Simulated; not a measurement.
## AgNO$_{2}$

```
CELL_PARAMETERS angstrom
-1.76400 3.08600 2.59050
1.76400 -3.08600 2.59050
1.76400 3.08600 -2.59050
ATOMIC_POSITIONS crystal
Ag 0.00000 0.00000 0.00000
N 0.44460 0.44460 0.00000
O 0.74480 0.57470 0.17010
O 0.40460 0.57470 0.82990
```

Atoms are numbered in the order listed.

The cell is COD entry 2105346, as deposited and not checked against the literature; nothing was relaxed.

Methods: DFT, r2SCAN, all-electron LAPW, scalar-relativistic; DFT, r2SCAN, PAW with the program's default frozen-core files, scalar-relativistic.

For LAPW: a Γ-centred 10×10×10 k mesh, Fermi–Dirac smearing of 0.02 eV, basis error target 1 meV/atom, no spin polarisation. PAW takes a cutoff of 500 eV at this cell (files made with PBE, cores remade for this functional). The runs share mesh, smearing and spin set-up. Values come from LAPW unless marked.

| Property | Result |
| --- | --- |
| Band gap | 1.81 eV |
| Volume per atom | 14.10 Å³ |

**Question.** Predict this quantity. Pressure at this cell.

**Answer.** -0.41 GPa.

**Question.** Smallest direct gap on the path: what does the calculation give?

**Answer.** 2.25 eV.

**Question.** Give the computed value. Löwdin charges (with 0.21 e of the cell spilling out of the atomic basis, so their sizes and signs hang on that basis).

**Answer.** Ag1 0.65, N2 0.31, O3 -0.38 e.

**Question.** Stress xx, yy, zz (compression positive): what does the calculation give?

**Answer.** -0.90, 1.07, -1.41 GPa.

**Question.** Largest force: what does the calculation give?

**Answer.** 0.0122 Ry/bohr on O4.

**Question.** Bader charges (from the PAW run): what does the calculation give?

**Answer.** Ag1 +0.72, N2 +0.49, O3 -0.60 e.

Cost: of two timed runs behind this (inputs of 4 atoms), the shorter needed 87 s of wall time and the longer 15 min, on one thread of AMD EPYC 7R13 (Zen 3). Launch command: `dft run input.yaml --threads 1 --pin off --max-ram 3072MiB --backend cpu --events-out ev --progress --plain --runs-dir out`. The hosts were shared, and the program was a development build.
